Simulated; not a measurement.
**CaMg: how the free axis answers a strain**

CaMg, Pm-3m, a = 3.966 Å. The structure is a Materials Project entry; whether it is the stable form wasn't checked. The program: PBE, PAW, 420 eV, Γ-centred 10×10×10 mesh on 2 atoms, Gaussian smearing 0.10 eV; no spin polarisation. Series: uniaxial strain along c, with a, b and atoms relaxed; x is the strain in per cent. y is the change of a in per cent of 3.966 Å.

| x (%) | y (%) |
| --- | --- |
| -3.0 | 1.10 |
| -2.0 | 0.76 |
| -1.0 | 0.32 |
| 0.0 | 0.00 |
| 1.0 | ? |
| 2.0 | -0.76 |
| 3.0 | -1.10 |

**Question.** Fit y = c1 x + c2 x² to the other rows, say what c1 measures, and predict the missing y.

**Answer.** Least squares on the rows shown. y = −0.3689 x − 0.0002508 x². So −c1 = 0.369 is Poisson's ratio for this pair of axes. At x = 1.0 the fit asked for gives -0.37 %. The run gave -0.32 %, so the fit is 0.05 % too low, within twice the rms miss on the fitted rows (0.03 %).

Wall-clock times with 2 atoms in the input, where recorded: PBE single point, 2.2 s; PBE cell relaxation (6 runs), 16 to 21 s each. They ran on one thread (processor not recorded). The times give a sense of scale, and aren't a controlled comparison. The program was a development build.
